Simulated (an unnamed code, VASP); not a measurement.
**Two plane-wave programs on MoSe2**

```
CELL_PARAMETERS angstrom
3.28800 0.00000 0.00000
-1.64400 2.84749 0.00000
0.00000 0.00000 12.90000
ATOMIC_POSITIONS crystal
Mo 0.66667 0.33333 0.75000
Mo 0.33333 0.66667 0.25000
Se 0.66667 0.33333 0.37500
Se 0.33333 0.66667 0.87500
Se 0.66667 0.33333 0.12500
Se 0.33333 0.66667 0.62500
```

Alike in both runs: task single point; functional PBE; k mesh 9 × 9 × 2; occupations gaussian, width 0.014 eV; no spin polarisation.

```csv
,VASP,unnamed code
version,VASP 6.6.1,unnamed code
potentials or method,"VASP PAW PBE potentials, release 64 (Mo_sv, Se)",unnamed-code PAW
plane-wave cutoff (eV),520,420
valence electrons in the cell,52,92
```

VASP gave:

- gap on the k mesh at the Fermi level (eV): 0.88
- least direct gap on the mesh (eV): 1.38
- pressure (GPa): 8.3
- largest component of the traceless stress (GPa): 3.68
- rms of the force components (eV/Å): 0.540

Task: Estimate the unnamed code's values.

Result: gap on the k mesh at the Fermi level (eV): 0.89; least direct gap on the mesh (eV): 1.38; pressure (GPa): 8.0; largest component of the traceless stress (GPa): 3.62; rms of the force components (eV/Å): 0.520.

Atom by atom the forces differ by 0.020 eV/Å (rms over components). With one functional, cell and mesh, what is left measures potentials, basis and numerics. The two sets of potentials don't hold the same shells in valence.

Caveats: the cell's inner coordinates are idealised or old, which leaves forces on the atoms; this functional lacks dispersion, which binds the layers, so the pressure and a relaxed spacing across them are unreliable; an odd mesh through Γ misses points on the zone boundary, where band edges often lie (VASP); odd divisions of the mesh miss points on the zone boundary, where band edges often lie, so the gap on the mesh can be too wide (unnamed code). As with any semilocal functional, this PBE gap is likely too small.

How long it took:

- unnamed code: 13 s of wall time on 2 threads of an Intel Xeon at 2.5 GHz (Skylake/Cascade Lake), started by `dft run input.yaml --threads 2 --pin off --max-ram 5632MiB --backend cpu --events-out ev --progress --plain --runs-dir out`.

Each run was timed once on a shared host, so it is rough. A run may also have computed things that aren't shown. The unnamed code was a development build.
